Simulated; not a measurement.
# LiAlO2: where the heat goes in a short trajectory

All numbers below come from DFT PBEsol, scalar-relativistic, plane waves, PAW. Cutoff 420 eV, shifted (0.5, 0.5, 0.5 steps) 2×2×2 k-points, Fermi–Dirac smearing of 0.039 eV. The mesh is coarse. No spin polarisation.

16 atoms start on the lattice sites below (V = 128.5 Å³, 1.01 times the source cell's; static pressure 0.52 GPa, largest force component 0.09 eV/Å) with velocities drawn for 450 K; Langevin thermostat aiming at the same temperature, fixed cell, 95 steps of 1.5 fs.

```
Li Al O
1.0
     2.80251    4.85409    0.00000
    -2.80251    4.85409    0.00000
     0.00000    3.23606    4.72130
Li Al O
4 4 8
Direct
  0.00000 0.00000 0.00000
  0.00000 0.50000 0.00000
  0.50000 0.00000 0.00000
  0.50000 0.50000 0.00000
  0.50000 0.50000 0.50000
  0.50000 0.00000 0.50000
  0.00000 0.50000 0.50000
  0.00000 0.00000 0.50000
  0.76139 0.76139 0.71582
  0.76139 0.26139 0.71582
  0.26139 0.76139 0.71582
  0.26139 0.26139 0.71582
  0.23861 0.23861 0.28418
  0.23861 0.73861 0.28418
  0.73861 0.23861 0.28418
  0.73861 0.73861 0.28418
```

```
t (fs) T (K) kinetic energy (meV/atom) potential energy over the first frame (meV/atom) P with the kinetic part (GPa)
   0.0    422                       54.5                                               0.0                           1.25
   9.0    292                       37.8                                              22.6                           1.81
  18.0    139                       18.0                                              50.0                           3.47
  27.0    307                       39.6                                              40.3                           3.30
  36.0    333                       43.1                                              40.8                           2.77
  45.0    366                       47.3                                              43.6                           2.60
  54.0    361                       46.6                                              38.5                           2.12
  63.0    359                       46.3                                              42.2                           1.73
  72.0    384                       49.6                                              48.5                           1.60
  81.0    480                       62.1                                              52.9                           2.72
  90.0    422                       54.5                                              49.8                           3.56
  99.0    415                       53.7                                              52.0                           3.89
 108.0    463                       59.8                                              54.2                           4.10
 117.0    369                       47.7                                              60.0                           4.10
 126.0    458                       59.3                                              50.5                           2.05
 135.0    392                       50.7                                              50.1                           0.24
```

T counts 3N degrees of freedom. Means over every step of the second half, not only the rows shown: T = 438 K, kinetic energy 56.6 meV/atom, potential energy 52.1 meV/atom, P = 2.77 GPa.

Question: Does the potential energy follow equipartition for harmonic vibrations?

Answer: In a harmonic crystal each vibration holds as much potential as kinetic energy on average; T is counted on all 3N degrees of freedom here, and the thermostat also drives the centre of mass, which has no potential energy, so the share is (N − 1)/N of the kinetic energy, 53.1 meV/atom. The run has 52.1, a ratio of 0.98. That is near one, as for a crystal vibrating about its sites. So short a run gives a rough mean.

Question: Split the rise of pressure into the kinetic part and the rest. Can a thermal Grüneisen parameter be estimated?

Answer: The program counts the kinetic part as N k_B T/V = 0.75 GPa. The pressure lies 2.25 GPa over the static one in all, so the forces add 1.50 GPa. For a harmonic mode with ω ∝ V^(−γ) and an amplitude that scales with the cell, the forces add (2γ − 2/3)U/V, which needs no equipartition; when U equals the kinetic energy K, this and the kinetic part 2K/(3V) sum to the Mie–Grüneisen γE_th/V. With U = N × 52.1 meV, γ = 1/3 + V ΔP_forces/(2U) = 1.05, for harmonic vibrations a mean over the modes weighted by their potential energy, for uniform scaling of the cell (in a layered or otherwise anisotropic crystal this differs from γ under hydrostatic pressure). Most solids fall between 1 and 3, and tetrahedral, framework and layered ones often lower; anharmonic motion and pressure swings in a cell of 16 atoms make this value uncertain by tenths or more. The mean pressure differs by 1.0 GPa between the two halves of this window, worth 0.5 in γ, so slow motion isn't averaged out and the value is a rough guess.

Wall times with 16 atoms in the input: PBEsol single point, 1.8 s; PBEsol dynamics run, 77 s. They ran on 4 threads (processor not recorded). Launch command: `dft run input.yaml --threads 4 --pin off --max-ram 5120MiB --backend cpu --events-out ev --progress --plain --runs-dir out`. Each time covers all that its run computed. The program was a development build.
